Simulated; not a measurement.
Computed with an electronic-structure code, DFT PBE, scalar-relativistic, plane waves, PAW. All cells share a 420 eV cutoff and Γ-centred k meshes spaced at most about 0.3 Å⁻¹ (2π included). No spin polarisation.

Temperature and zero-point effects are left out.

Question: Order these relaxed structures of CsYZnTe3 by energy, lowest first, with the energy over the lowest of them.
A.

```xyz
6
Lattice="4.1940 2.4214 3.9736 -4.1940 2.4214 3.9736 0.0000 -4.8428 3.9736" Properties=species:S:1:pos:R:3 pbc="T T T"
Cs    0.0000    0.0000    0.3024
Y     0.0000    0.0000    7.2359
Zn    0.0000    0.0000    4.1407
Te   -2.0949   -1.2095    5.0475
Te    2.0949   -1.2095    5.0475
Te    0.0000    2.4190    5.0475
```

B.

```xyz
12
Lattice="2.2199 -8.6665 0.0000 2.2199 8.6665 0.0000 0.0000 0.0000 11.7384" Properties=species:S:1:pos:R:3 pbc="T T T"
Cs    2.2199    4.2953    8.8038
Cs    2.2199   -4.2953    2.9346
Y     0.0000    0.0000    5.8692
Y     0.0000    0.0000    0.0000
Zn    2.2199   -0.6149    8.8038
Zn    2.2199    0.6149    2.9346
Te    2.2199   -2.0470    6.5604
Te    2.2199    2.0470    0.6912
Te    2.2199    2.0470    5.1780
Te    2.2199   -2.0470   11.0472
Te    2.2199   -7.6249    8.8038
Te    2.2199    7.6249    2.9346
```

Answer: B (0 meV/atom), A (253 meV/atom). Forms: B Cmcm; A R3m. Counting Te atoms around Cs, Y and Zn (those within 1.25 times the shortest such distance or 1.15 times the sum of covalent radii): B has Cs 8, Y 6, Zn 4; A has Cs 9, Y 6, Zn 3. Origin: A, invented; B, reached from a measured cell (COD).

These runs have no spin–orbit coupling, which can matter for Te. Cells relaxed within their symmetry can be saddle points. Some types were kept out of the candidates beforehand, so the set may lack a known form.
